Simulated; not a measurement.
# LiVOF4: do the settings matter for the field gradients?

Cell: a Materials Project structure (computed, not necessarily an observed phase), atoms as given.

Space group Cmc2_1 (No. 36); a = 3.6216, b = 10.2146, c = 10.2456 Å.

| site | Wyckoff | site symmetry | x | y | z |
| --- | --- | --- | --- | --- | --- |
| Li | 4a | m.. | 0.5000 | 0.6165 | 0.4389 |
| V | 4a | m.. | 0.5000 | 0.6902 | 0.7482 |
| O | 4a | m.. | 0.5000 | 0.8009 | 0.2612 |
| F7 | 4a | m.. | 0.5000 | 0.8226 | 0.8836 |
| F8 | 4a | m.. | 0.5000 | 0.8076 | 0.6172 |
| F9 | 4a | m.. | 0.5000 | 0.5555 | 0.8684 |
| F10 | 4a | m.. | 0.5000 | 0.5643 | 0.6212 |

One atom of each set is listed; the run and its k-mesh use a cell of 14 atoms with edges of 5.42, 5.42, 10.25 Å.

Reference run. All values are calculated (DFT, PBE, plane waves and PAW (field gradients read without the response of the frozen cores, which leaves them typically 4 to 6 % off), scalar-relativistic, 420 eV cutoff, Γ-centred 6×6×2 k-points, Fermi–Dirac smearing 0.02 eV), not measured.

Q: The input is changed as follows: `magnetization`: not typed → {spin_polarized: true}; `hamiltonian.xc`: pbe → r2scan. What happens to V_zz (10²¹ V/m²) and η?

A: 

```csv
site,V_zz reference,η reference,V_zz changed,η changed
Li,-0.054,0.12,-0.049,0.11
V,-6.04,0.93,-5.96,0.94
O,2.85,0.69,3.26,0.61
F7,8.03,0.02,8.37,0.00
F8,6.93,0.60,7.55,0.56
F9,8.25,0.46,8.67,0.44
F10,8.45,0.14,8.99,0.13
```

The largest change of V_zz is on F8, from 6.93 to 7.55. In per cent, |V_zz| changes by -1 on V, +15 on O, +4 to +9 on F (all sites that start above 0.5). The cutoff that the program takes moves with it, from 420 to 500 eV. At these positions the changed run has forces up to 1.0 eV/Å, so its atoms aren't at their own equilibrium. Its pressure is -6 GPa, against -2 GPa in the reference run. SCF iterations: 10 and 19. New warnings: no starting moments.

On the reference run: The largest force is 0.5 eV/Å, so the atoms aren't at the calculated equilibrium and relaxing them would move these values.

Timing: of two timed runs behind this (inputs of 14 atoms), the shorter took 19 s of wall time and the longer 82 s, on one thread of Intel Xeon 6975P-C (Granite Rapids). Launch command: `dft run input.yaml --threads 1 --pin off --max-ram 3072MiB --backend cpu --events-out ev --progress --plain --runs-dir out`. The hosts were shared, so the times are rough. The program was a development build.
